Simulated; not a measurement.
Take a crystal in which Ag has been replaced by Pd on all its sites, with the cell rescaled by a rough guess (in some cases also distorted within its space group) and nothing relaxed:

```
Sr Pd
1.0
     5.77729    0.00000    0.00000
    -2.88864    5.00328    0.00000
     0.00000    0.00000    4.77019
Sr Pd
1 5
Cartesian
  0.0000 0.0000 0.0000
  0.0000 3.3355 0.0000
  2.8886 1.6678 0.0000
  2.8886 0.0000 2.3851
  1.4443 2.5016 2.3851
  -1.4443 2.5016 2.3851
```

Method: DFT PBEsol, scalar-relativistic, plane waves, PAW.

Cutoff 420 eV; k points 9×9×8 on the computed 6-atom cell (Γ-centred); Gaussian smearing, width 0.10 eV; no spin polarisation.

(1) Will this cell want to expand or contract, and how hard?

(2) Is it a metal on this mesh?

(3) What is its energy against the elements in their standard states?

## Answers

(1) The pressure is -16.7 GPa (positive in compression), so the cell would contract.

(2) Yes, a band crosses the Fermi level.

(3) -0.007 eV/atom at this unrelaxed geometry, with the elements in the same functional.

Cost: 3 timed runs behind this needed 1.6 to 27 s of wall time each, on 1 to 4 threads (processor not recorded). Of these: PBEsol single point, 27 s on one thread. The program was a development build.
